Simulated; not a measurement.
Two-dimensional strain map in KI

The calculation used an electronic-structure code, DFT r2SCAN, scalar-relativistic, plane waves, PAW. Settings: plane waves to 500 eV, k-mesh 6×6×6 (Γ-centred), Gaussian smearing 0.05 eV. No spin polarisation. Energies are free energies at this smearing, counted from the undisturbed cell; pressure is positive in compression.

The undisturbed cell (as given, not relaxed at this level; it stands at 0.2 GPa):

```
K I
1.0
     0.00000    3.52455    3.52455
     3.52455    0.00000    3.52455
     3.52455    3.52455    0.00000
K I
1 1
Direct
  0.00000 0.00000 0.00000
  0.50000 0.50000 0.50000
```

The cell is strained by p along both x and y and by q along z, fractional coordinates fixed. Points are written (p, q).

p was sampled at -0.080, -0.040, 0.000, 0.040, 0.080 and q at -0.080, -0.040, 0.000, 0.040, 0.080.

Task: Where on the computed points is the energy highest, and how high?

Result: At (-0.080, -0.080): 161.8 meV/atom.

Task: Away from (0, 0), which computed point is lowest?

Result: (0.000, 0.040): 3.5 meV/atom.

The map, in meV/atom:

```csv
p \ q,-0.080,-0.040,0.000,0.040,0.080
-0.080,161.8,119.4,102.3,100.4,107.1
-0.040,78.4,38.7,24.4,25.0,34.1
0.000,48.0,11.4,0.0,3.5,15.2
0.040,50.1,16.7,8.4,14.8,29.4
0.080,71.1,40.9,35.8,45.3,62.8
```

Time and hardware: 25 of the runs behind this (r2SCAN single point; inputs of 2 atoms) took 4.3 to 12 s of wall time each (median 8.4 s), on one thread of Arm Neoverse V1. Launch command: `dft run input.yaml --threads 1 --pin off --max-ram 2560MiB --backend cpu --events-out ev --progress --plain --runs-dir out`. The hosts were shared, so the times are rough. The program was a development build.
